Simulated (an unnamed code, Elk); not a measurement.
## Do Elk and the unnamed code agree on SnP (I4mm)?

```yaml
crystal:
  lattice:
    - [-1.91550, 1.91550, 2.98150]
    - [1.91550, -1.91550, 2.98150]
    - [1.91550, 1.91550, -2.98150]
  atoms:
    - { symbol: Sn, position: [0.00000, 0.00000, 0.00000] }
    - { symbol: P, position: [0.42800, 0.42800, 0.00000] }
```

Cell and positions are as listed in the database, not relaxed. Both programs use PBEsol, scalar-relativistic bands, a 8×8×8 mesh for the density and a 16×16×16 mesh for the levels. Elk 11.2.3 with local patches: APW+lo, RKmax 7.5, extra and conduction local orbitals on the fine mesh. The unnamed code: LAPW with a basis error target of 1 meV/atom.

(1) How do the interband spectra along x compare, as means of ε₂ over windows of 3 eV (independent particles; Gaussian lines of σ = 0.15 eV in the unnamed code, Lorentzian lines of half width 0.19 eV in Elk)?

(2) And the Drude plasma energy along x?

## Answers

(1) 

```tsv
window (eV)	Elk	unnamed code	unnamed code/Elk
3 to 6	8.70	8.57	0.99
6 to 9	2.61	2.51	0.96
9 to 12	0.91	0.85	0.93
12 to 15	0.36	0.32	0.90
15 to 18	0.16	0.13	0.85
18 to 21	0.08	0.06	–
21 to 24	0.14	0.13	0.93
```

Lorentzian tails move some weight between windows, most of all next to a gap or a strong peak.

(2) Elk's sum at the mesh points (smearing 0.19 eV) gives 8.72 eV, the unnamed code's at the mesh points (smearing 0.027 eV) 9.12 eV, and a sum over the unnamed code's slopes with each state quadratic over its cell 8.98 eV. Sums at mesh points hang on mesh and smearing, so their spread is mostly sampling and not basis.

Keep in mind: coarse k mesh; these sums move with the mesh, by several per cent and more for small sheets.

Wall time of the runs with 2 atoms in the input: PBEsol band structure in the unnamed code, 6 min. They ran on one thread of Arm Neoverse V1. Each time covers all that its run computed. The hosts were shared, so the times are rough. The unnamed code was a development build.
